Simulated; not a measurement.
Runs of the program on LuSb. The structure is cubic, space group Fm-3m (No. 225). The conventional cell has a = 6.079 Å, b = 6.079 Å, c = 6.079 Å, α = 90.00°, β = 90.00°, γ = 90.00°. Around Lu (site symmetry m-3m) lie 6 Sb at 3.04 Å. Sb (site symmetry m-3m) has 6 Lu at 3.04 Å as nearest neighbours. The cell is a database's computed one.

```tsv
level	gap on the mesh (eV)	pressure (GPa)	relaxed volume (Å³/atom)
PBEsol+D3(BJ)-ATM	none	0.0	26.01
PBEsol+D4	none	0.0	26.48
PBEsol+D3(BJ)	none	0.0	(a)
PBEsol	none	0.0	26.98
```

Alike in all rows: task relaxation of cell and atoms; potentials or basis built-in PAW; no spin polarisation; cell relaxed; k mesh 8 × 8 × 8; cutoff (eV) 420; smearing fermi-dirac 0.05 eV.

Q: Fill in the values left out.

A: (a) 25.87.

Caveats: the plane-wave basis is chosen anew once the cell has moved, so the energies of steps on either side of that aren't comparable; the PAW data sets come from PBE, with cores solved anew for the run's functional, which leaves a small shift of forces and pressure; pairwise dispersion overbinds metals, which lowers pressure and volume (some runs).

A k mesh can miss the band edges, and the runs leave out spin-orbit coupling on Lu, Sb.

A gap of «none» marks a metal or a gap under the smearing width.

Cost: 4 timed runs behind this (inputs of 2 atoms) took 6.7 to 7.4 s of wall time each, on 2 threads of AMD EPYC 7R43 (Zen 3). Among them: PBEsol+D3(BJ) cell relaxation, 6.7 s; PBEsol+D4 cell relaxation, 6.8 s; PBEsol cell relaxation, 7.4 s. Each time covers all that its run computed. The hosts were shared, and the program was a development build.
